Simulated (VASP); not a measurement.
# CsBr (Pm-3m) in VASP: further runs

The runs below take CsBr through single point, with PBE.

Program: VASP 6.6.1. These are calculated values, not measurements. Logs are shortened: lines on timing, memory, paths and dates and some standing lists are left out, and cuts for length are marked.

### Step 1. The structure

Symmetry: Pm-3m, No. 221, cubic system. Conventional cell: a = 4.326 Å, b = 4.326 Å, c = 4.326 Å, α = 90.00°, β = 90.00°, γ = 90.00°. Around Cs (site symmetry m-3m) lie 8 Br at 3.75 Å. Br (site symmetry m-3m) is surrounded by 8 Cs at 3.75 Å.

The cell comes from a database or a generator and needn't be the stable form of this composition.

### Step 2. Single point, PBE

Input file INCAR:

```
PREC = Normal ; ENCUT = 400
EDIFF = 1E-4 ; ISMEAR = 0
SIGMA = 0.05 ; LREAL = Auto
LASPH = True ; NELM = 100
ALGO = Normal ; ISIF = 2
LWAVE = False ; LCHARG = False
GGA = PE ; NBANDS = 15
ADDGRID = False
```

Input file KPOINTS:

```
regular mesh
0
Gamma
  4 4 4
```

Input file POSCAR:

```
CsBr
1.0
    4.3256222200      0.0000000000      0.0000000000
    0.0000000000      4.3256222200      0.0000000000
    0.0000000000      0.0000000000      4.3256222200
Cs Br
1 1
Direct
    0.0000000000      0.0000000000      0.0000000000
    0.5000000000      0.5000000000      0.5000000000
```

Potentials or basis: VASP PAW PBE potentials, release 64 (Cs_sv, Br).

Launch:

```console
$ cat potpaw_PBE.64/Cs_sv/POTCAR potpaw_PBE.64/Br/POTCAR > POTCAR
$ mpirun -np 1 vasp_std > vasp.out
```

OUTCAR:

```text
PREC = Normal
   ENCUT = 400
   EDIFF = 1E-4
   ISMEAR = 0
   LREAL = Auto
   LASPH = True
   NELM = 100
   ISIF = 2
   GGA = PE

 Found     10 irreducible k-points:

 Following reciprocal coordinates:
            Coordinates               Weight
  0.000000  0.000000  0.000000      1.000000
  0.250000  0.000000  0.000000      6.000000
  0.500000  0.000000  0.000000      3.000000
  0.250000  0.250000  0.000000     12.000000
  0.500000  0.250000  0.000000     12.000000
  0.500000  0.500000  0.000000      3.000000
   k-points           NKPTS =     10   k-points in BZ     NKDIM =     10   number of bands    NBANDS=     15
   number of dos      NEDOS =    301   number of ions     NIONS =      2
   total plane-waves  NPLWV =  13824
   dimension x,y,z NGX =    24 NGY =   24 NGZ =   24
   dimension x,y,z NGXF=    48 NGYF=   48 NGZF=   48
   ions per type =               1   1
   NGX,Y,Z   is equivalent  to a cutoff of   9.22,  9.22,  9.22 a.u.
   NGXF,Y,Z  is equivalent  to a cutoff of  18.45, 18.45, 18.45 a.u.
 SYSTEM =  unknown system
   PREC   = normal    normal or accurate (medium, high low for compatibility)
   ISTART =      0    job   : 0-new  1-cont  2-samecut
   ICHARG =      2    charge: 1-file 2-atom 10-const
   ISPIN  =      1    spin polarized calculation?
   LNONCOLLINEAR =      F non collinear calculations
   LSORBIT =      F    spin-orbit coupling
   LASPH  =      T    aspherical Exc in radial PAW
   ENCUT  =  400.0 eV  29.40 Ry    5.42 a.u.   7.05  7.05  7.05*2*pi/ulx,y,z
   NELM   =    100;   NELMIN=  2; NELMDL= -5     # of ELM steps
   EDIFF  = 0.1E-03   stopping-criterion for ELM
   LREAL  =      T    real-space projection
   EDIFFG = 0.1E-02   stopping-criterion for IOM
   NSW    =      0    number of steps for IOM
   IBRION =     -1    ionic relax: 0-MD 1-quasi-New 2-CG
   NFREE  =      0    steps in history (QN), initial steepest desc. (CG)
   ISIF   =      2    stress and relaxation
   ISYM   =      2    0-nonsym 1-usesym 2-fastsym
   POTIM  = 0.5000    time-step for ionic-motion
   TEBEG  =    0.0;   TEEND  =   0.0 temperature during run
   PSTRESS=    0.0 pullay stress
   NELECT =      16.0000    total number of electrons
   NUPDOWN=      -1.0000    fix difference up-down
   EMIN   =  10.00;   EMAX   =-10.00  energy-range for DOS
   EFERMI =   0.00;   METHOD = LEGACY
   ISMEAR =     0;   SIGMA  =   0.05  broadening in eV -4-tet -1-fermi 0-gaus
   EFERMI_NEDOS =   21; number of points for ismear=-14 and -15
   IALGO  =     38    algorithm
   IMIX   =      4    mixing-type and parameters
     AMIX     =   0.40;   BMIX     =  1.00
     AMIX_MAG =   1.60;   BMIX_MAG =  1.00
  volume/ion in A,a.u.               =      40.47       273.09
  Fermi-wavevector in a.u.,A,eV,Ry     =   0.953673  1.802181 12.374397  0.909493
  Thomas-Fermi vector in A             =   2.082350
   LORBIT       =      0    0 simple, 1 ext, 2 COOP (PROOUT), +10 PAW based schemes
   GGA     = PE    functional components
   LHFCALC =     F    Hartree Fock is set to
   AEXX    =    0.0000 exact exchange contribution
   IVDW    =     0    specifies the selected vdW correction
   LEPSILON=     F    determine dielectric tensor
   LRPA    =     F    only Hartree local field effects (RPA)
 non-spin polarized calculation
 Gauss-broadening in eV      SIGMA  =   0.05
  energy-cutoff  :      400.00
  volume of cell :       80.94
 maximum number of plane-waves:      1492
   NGX = 15   NGY = 15   NGZ = 15

 number of electron      15.9999997 magnetization

 Free energy of the ion-electron system (eV)
  ---------------------------------------------------
  ext. energy  EPLUGINS =         0.00000000
  ---------------------------------------------------
  free energy    TOTEN  =        -6.01494006 eV

  energy without entropy =       -6.01494006  energy(sigma->0) =       -6.01494006

 E-fermi :  -0.1593     XC(G=0):  -7.9523

 val. band max:       -0.4292253674   @ k =   0.5000   0.5000   0.0000
 cond. band min:       3.9788030209   @ k =   0.0000   0.0000   0.0000
 fundamental gap:      4.4080283883
 Fermi energy:        -0.1593436081

 k-point     1 :       0.0000    0.0000    0.0000
  band No.  band energies     occupation
      1     -20.2489      2.00000
      2     -12.7679      2.00000
      3      -6.8543      2.00000
      4      -6.8543      2.00000
      5      -6.8543      2.00000
      6      -0.4389      2.00000
      7      -0.4389      2.00000
      8      -0.4389      2.00000
      9       3.9788      0.00000
     10       4.5075      0.00000
     11       4.5075      0.00000
     12       8.6027      0.00000
     13       8.6027      0.00000
     14       8.6027      0.00000
     15      11.5544      0.00000

 k-point     2 :       0.2500    0.0000    0.0000
  band No.  band energies     occupation
      1     -20.2253      2.00000
      2     -12.7728      2.00000
      3      -7.0473      2.00000
      4      -6.8072      2.00000
      5      -6.8072      2.00000
      6      -1.1578      2.00000
      7      -0.5316      2.00000
      8      -0.5316      2.00000
      9       4.8843      0.00000
     10       5.2476      0.00000
     11       5.7131      0.00000
     12       8.3681      0.00000
     13       8.3681      0.00000
     14       8.8930      0.00000
     15       9.3727      0.00000

 k-point     3 :       0.5000    0.0000    0.0000
  band No.  band energies     occupation
      1     -20.2013      2.00000
      2     -12.7796      2.00000
      3      -7.2180      2.00000
      4      -6.7586      2.00000
      5      -6.7586      2.00000
      6      -1.7036      2.00000
      7      -0.6286      2.00000
      8      -0.6286      2.00000
      9       5.4845      0.00000
     10       6.7395      0.00000
     11       7.1812      0.00000
     12       7.8967      0.00000
     13       8.3478      0.00000
     14       8.3478      0.00000
     15       9.2892      0.00000

 k-point     4 :       0.2500    0.2500    0.0000
  band No.  band energies     occupation
      1     -20.2032      2.00000
      2     -12.7492      2.00000
      3      -7.1375      2.00000
      4      -7.0021      2.00000
      5      -6.7684      2.00000
      6      -1.1819      2.00000
      7      -0.7725      2.00000
      8      -0.5299      2.00000
      9       5.2915      0.00000
     10       5.6338      0.00000
     11       6.4966      0.00000
     12       7.4970      0.00000
     13       8.0752      0.00000
     14       8.6038      0.00000
     15       9.8320      0.00000

 k-point     5 :       0.5000    0.2500    0.0000
  band No.  band energies     occupation
      1     -20.1808      2.00000
      2     -12.7264      2.00000
      3      -7.3054      2.00000
      4      -7.0985      2.00000
      5      -6.7288      2.00000
      6      -1.3427      2.00000
      7      -0.8383      2.00000
      8      -0.5322      2.00000
      9       5.3840      0.00000
     10       5.8193      0.00000
     11       7.3913      0.00000
     12       7.4376      0.00000
     13       7.5576      0.00000
     14       9.0007      0.00000
     15      10.1683      0.00000

 k-point     6 :       0.5000    0.5000    0.0000
  band No.  band energies     occupation
      1     -20.1601      2.00000
      2     -12.6712      2.00000
      3      -7.3980      2.00000
      4      -7.3980      2.00000
      5      -6.6985      2.00000
      6      -1.0011      2.00000
      7      -1.0011      2.00000
      8      -0.4292      2.00000
      9       4.8148      0.00000
     10       5.0493      0.00000
     11       6.7712      0.00000
     12       6.7712      0.00000
     13      10.4947      0.00000
     14      10.4947      0.00000
     15      10.5465      0.00000

 [... further k-points ...]

------------------------ aborting loop because EDIFF is reached ----------------------------------------

  FORCE on cell =-STRESS in cart. coord.  units (eV):
  Direction    XX          YY          ZZ          XY          YZ          ZX
  --------------------------------------------------------------------------------------
  -------------------------------------------------------------------------------------
  Total        0.3374767      0.3374767      0.3374767      0.0000000      0.0000000      0.0000000
  in kB        6.6804951      6.6804951      6.6804951      0.0000000      0.0000000      0.0000000
  external PRESSURE =       6.6804951 kB  Pullay stress =       0.0000000 kB

 VOLUME and BASIS-vectors are now :
 -----------------------------------------------------------------------------
  energy-cutoff  :      400.00
  volume of cell :       80.94
      direct lattice vectors                 reciprocal lattice vectors
     4.325622220  0.000000000  0.000000000     0.231180614  0.000000000  0.000000000
     0.000000000  4.325622220  0.000000000     0.000000000  0.231180614  0.000000000
     0.000000000  0.000000000  4.325622220     0.000000000  0.000000000  0.231180614

 POSITION                                       TOTAL-FORCE (eV/Angst)
 -----------------------------------------------------------------------------------
      0.00000      0.00000      0.00000         0.000000      0.000000      0.000000
      2.16281      2.16281      2.16281         0.000000      0.000000      0.000000
 -----------------------------------------------------------------------------------
    total drift:                                0.000000      0.000000     -0.000000

  FREE ENERGIE OF THE ION-ELECTRON SYSTEM (eV)
  ---------------------------------------------------
  free  energy   TOTEN  =        -6.0149400635 eV

  energy  without entropy=       -6.0149400635  energy(sigma->0) =       -6.01494006
```

It took 7.4 s on 1 thread of AMD EPYC 7R43 (Zen 3), shared host; peak memory 0.1 GiB.

These settings aren't checked as converged: the numbers below hold their error.

What came out:

| Item | Value |
| --- | --- |
| Free energy | -6.0149 eV |
| Pressure | 0.7 GPa |
| Band gap on the k mesh | 4.41 eV, indirect (least direct gap 4.42 eV) |

Caveat: spin-orbit coupling is left out, which moves the levels of the heavy elements.

### Step 3. Single point, PBE

Input file INCAR:

```
PREC = Accurate ; ENCUT = 300
EDIFF = 1E-6 ; ISMEAR = 0
SIGMA = 0.05 ; LREAL = False
LASPH = True ; NELM = 100
ALGO = Normal ; ISIF = 2
LWAVE = False ; LCHARG = False
GGA = PE ; NBANDS = 15
ADDGRID = False
```

Input file KPOINTS:

```
regular mesh
0
Gamma
  5 5 5
```

POSCAR is that of step 2.

Potentials or basis: VASP PAW PBE potentials, release 64 (Cs_sv, Br).

Launch:

```console
$ cat potpaw_PBE.64/Cs_sv/POTCAR potpaw_PBE.64/Br/POTCAR > POTCAR
$ mpirun -np 1 vasp_std > vasp.out
```

Run time: 6.6 s. Hardware: 1 thread of AMD EPYC 7R43 (Zen 3), shared host; peak memory 0.1 GiB.

The run converged, but some of its settings lie outside the range that counts as converged, so its numbers aren't taken as properties of the crystal.

Results:

| Property | Result |
| --- | --- |
| Free energy | -6.0168 eV |
| Pressure | 0.6 GPa |
| Band gap on the k mesh | 4.42 eV, direct |

Caveat: spin-orbit coupling is left out, which moves the levels of the heavy elements.

### Step 4. Single point, PBE

INCAR: that of step 3 with these lines changed.

```diff
@@ -1,2 +1,2 @@
-PREC = Accurate ; ENCUT = 300
+PREC = Accurate ; ENCUT = 500
 EDIFF = 1E-6 ; ISMEAR = 0
```

Input file KPOINTS:

```
regular mesh
0
Gamma
  4 4 4
```

POSCAR is that of step 3.

Potentials or basis: VASP PAW PBE potentials, release 64 (Cs_sv, Br).

Launch:

```console
$ cat potpaw_PBE.64/Cs_sv/POTCAR potpaw_PBE.64/Br/POTCAR > POTCAR
$ mpirun -np 1 vasp_std > vasp.out
```

OUTCAR:

```text
PREC = Accurate
   ENCUT = 500
   EDIFF = 1E-6
   ISMEAR = 0
   LREAL = False
   LASPH = True
   NELM = 100
   ISIF = 2
   GGA = PE

 Found     10 irreducible k-points:

 Following reciprocal coordinates:
            Coordinates               Weight
  0.000000  0.000000  0.000000      1.000000
  0.250000  0.000000  0.000000      6.000000
  0.500000  0.000000  0.000000      3.000000
  0.250000  0.250000  0.000000     12.000000
  0.500000  0.250000  0.000000     12.000000
  0.500000  0.500000  0.000000      3.000000
   k-points           NKPTS =     10   k-points in BZ     NKDIM =     10   number of bands    NBANDS=     15
   number of dos      NEDOS =    301   number of ions     NIONS =      2
   total plane-waves  NPLWV =  32768
   dimension x,y,z NGX =    32 NGY =   32 NGZ =   32
   dimension x,y,z NGXF=    64 NGYF=   64 NGZF=   64
   ions per type =               1   1
   NGX,Y,Z   is equivalent  to a cutoff of  12.30, 12.30, 12.30 a.u.
   NGXF,Y,Z  is equivalent  to a cutoff of  24.60, 24.60, 24.60 a.u.
 SYSTEM =  unknown system
   PREC   = accura    normal or accurate (medium, high low for compatibility)
   ISTART =      0    job   : 0-new  1-cont  2-samecut
   ICHARG =      2    charge: 1-file 2-atom 10-const
   ISPIN  =      1    spin polarized calculation?
   LNONCOLLINEAR =      F non collinear calculations
   LSORBIT =      F    spin-orbit coupling
   LASPH  =      T    aspherical Exc in radial PAW
   ENCUT  =  500.0 eV  36.75 Ry    6.06 a.u.   7.89  7.89  7.89*2*pi/ulx,y,z
   NELM   =    100;   NELMIN=  2; NELMDL= -5     # of ELM steps
   EDIFF  = 0.1E-05   stopping-criterion for ELM
   LREAL  =      F    real-space projection
   EDIFFG = 0.1E-04   stopping-criterion for IOM
   NSW    =      0    number of steps for IOM
   IBRION =     -1    ionic relax: 0-MD 1-quasi-New 2-CG
   NFREE  =      0    steps in history (QN), initial steepest desc. (CG)
   ISIF   =      2    stress and relaxation
   ISYM   =      2    0-nonsym 1-usesym 2-fastsym
   POTIM  = 0.5000    time-step for ionic-motion
   TEBEG  =    0.0;   TEEND  =   0.0 temperature during run
   PSTRESS=    0.0 pullay stress
   NELECT =      16.0000    total number of electrons
   NUPDOWN=      -1.0000    fix difference up-down
   EMIN   =  10.00;   EMAX   =-10.00  energy-range for DOS
   EFERMI =   0.00;   METHOD = LEGACY
   ISMEAR =     0;   SIGMA  =   0.05  broadening in eV -4-tet -1-fermi 0-gaus
[... 20 lines left out ...]
 NGX is ok and might be reduce to    32
   NGX = 15   NGY = 15   NGZ = 15

 number of electron      16.0000002 magnetization

 Free energy of the ion-electron system (eV)
  ---------------------------------------------------
  ext. energy  EPLUGINS =         0.00000000
  ---------------------------------------------------
  free energy    TOTEN  =        -6.01559188 eV

  energy without entropy =       -6.01559188  energy(sigma->0) =       -6.01559188

 E-fermi :  -0.1603     XC(G=0):  -7.9518

 val. band max:       -0.4280662596   @ k =   0.5000   0.5000   0.0000
 cond. band min:       3.9795293655   @ k =   0.0000   0.0000   0.0000
 fundamental gap:      4.4075956251
 Fermi energy:        -0.1602925389

 k-point     1 :       0.0000    0.0000    0.0000
  band No.  band energies     occupation
      1     -20.2511      2.00000
      2     -12.7651      2.00000
      3      -6.8554      2.00000
      4      -6.8554      2.00000
      5      -6.8554      2.00000
      6      -0.4379      2.00000
      7      -0.4379      2.00000
      8      -0.4379      2.00000
      9       3.9795      0.00000
     10       4.5077      0.00000
     11       4.5077      0.00000
     12       8.6018      0.00000
     13       8.6018      0.00000
     14       8.6018      0.00000
[... 77 lines left out ...]
      2     -12.6684      2.00000
      3      -7.3988      2.00000
      4      -7.3988      2.00000
      5      -6.6995      2.00000
      6      -1.0002      2.00000
      7      -1.0002      2.00000
      8      -0.4281      2.00000
      9       4.8152      0.00000
     10       5.0493      0.00000
     11       6.7708      0.00000
     12       6.7708      0.00000
     13      10.4957      0.00000
     14      10.4957      0.00000
     15      10.5453      0.00000

 [... further k-points ...]

------------------------ aborting loop because EDIFF is reached ----------------------------------------

  FORCE on cell =-STRESS in cart. coord.  units (eV):
  Direction    XX          YY          ZZ          XY          YZ          ZX
  --------------------------------------------------------------------------------------
  -------------------------------------------------------------------------------------
  Total        0.3327575      0.3327575      0.3327575     -0.0000000      0.0000000      0.0000000
  in kB        6.5870750      6.5870750      6.5870750     -0.0000000      0.0000000      0.0000000
  external PRESSURE =       6.5870750 kB  Pullay stress =       0.0000000 kB

 VOLUME and BASIS-vectors are now :
 -----------------------------------------------------------------------------
  energy-cutoff  :      500.00
  volume of cell :       80.94
      direct lattice vectors                 reciprocal lattice vectors
     4.325622220  0.000000000  0.000000000     0.231180614  0.000000000  0.000000000
     0.000000000  4.325622220  0.000000000     0.000000000  0.231180614  0.000000000
     0.000000000  0.000000000  4.325622220     0.000000000  0.000000000  0.231180614

 POSITION                                       TOTAL-FORCE (eV/Angst)
 -----------------------------------------------------------------------------------
      0.00000      0.00000      0.00000         0.000000      0.000000      0.000000
      2.16281      2.16281      2.16281         0.000000      0.000000      0.000000
 -----------------------------------------------------------------------------------
    total drift:                                0.000000      0.000000     -0.000000

  FREE ENERGIE OF THE ION-ELECTRON SYSTEM (eV)
  ---------------------------------------------------
  free  energy   TOTEN  =        -6.0155918751 eV

  energy  without entropy=       -6.0155918751  energy(sigma->0) =       -6.01559188
```

OSZICAR:

```text
N       E                     dE             d eps       ncg     rms          rms(c)
DAV:   1     0.894649101707E+02    0.89465E+02   -0.64708E+03   300   0.882E+02
DAV:   2     0.635321991262E+00   -0.88830E+02   -0.79767E+02   423   0.150E+02
DAV:   3    -0.622612636239E+01   -0.68614E+01   -0.68322E+01   391   0.462E+01
DAV:   4    -0.628596633627E+01   -0.59840E-01   -0.59835E-01   328   0.513E+00
DAV:   5    -0.628627283205E+01   -0.30650E-03   -0.30647E-03   419   0.384E-01    0.180E+00
DAV:   6    -0.605068676296E+01    0.23559E+00   -0.21973E-01   335   0.245E+00    0.104E+00
DAV:   7    -0.601252589847E+01    0.38161E-01   -0.12292E-01   377   0.180E+00    0.613E-01
DAV:   8    -0.601568927060E+01   -0.31634E-02   -0.14565E-02   314   0.699E-01    0.126E-01
DAV:   9    -0.601547251625E+01    0.21675E-03   -0.12729E-03   405   0.185E-01    0.690E-02
DAV:  10    -0.601558936301E+01   -0.11685E-03   -0.22430E-04   300   0.970E-02    0.164E-02
DAV:  11    -0.601559276842E+01   -0.34054E-05   -0.24071E-05   370   0.285E-02    0.114E-02
DAV:  12    -0.601559187510E+01    0.89332E-06   -0.51838E-06   321   0.130E-02
   1 F= -.60155919E+01 E0= -.60155919E+01  d E =-.517211E-15
```

stdout:

```text
POSCAR found type information on POSCAR CsBr
 POSCAR found :  2 types and       2 ions
 scaLAPACK will be used
 LDA part: xc-table for (Slater+PW92), standard interpolation
 POSCAR, INCAR and KPOINTS ok, starting setup
 FFT: planning ... GRIDC
 FFT: planning ... GRID_SOFT
 FFT: planning ... GRID
 WAVECAR not read
 entering main loop
```

Run time: 11 s. Hardware: 1 thread of AMD EPYC 7R43 (Zen 3), shared host; peak memory 0.14 GiB.

These settings aren't checked as converged: the numbers below hold their error.

Results:

```
Free energy            : -6.0156 eV
Pressure               : 0.7 GPa
Band gap on the k mesh : 4.41 eV, indirect (least direct gap 4.42 eV)
```

Caveat: spin-orbit coupling is left out, which moves the levels of the heavy elements.

### Step 5. The reference run

An earlier run on the cell as given: functional PBE; potentials or basis VASP PAW PBE potentials, release 64 (Cs_sv, Br); cutoff 520 eV; k mesh 6 × 6 × 6; occupations fermi-dirac, width 0.05 eV; no spin polarisation.

* Pressure: 0.6 GPa
* Band gap on the k mesh: 4.41 eV, indirect (least direct gap 4.42 eV)
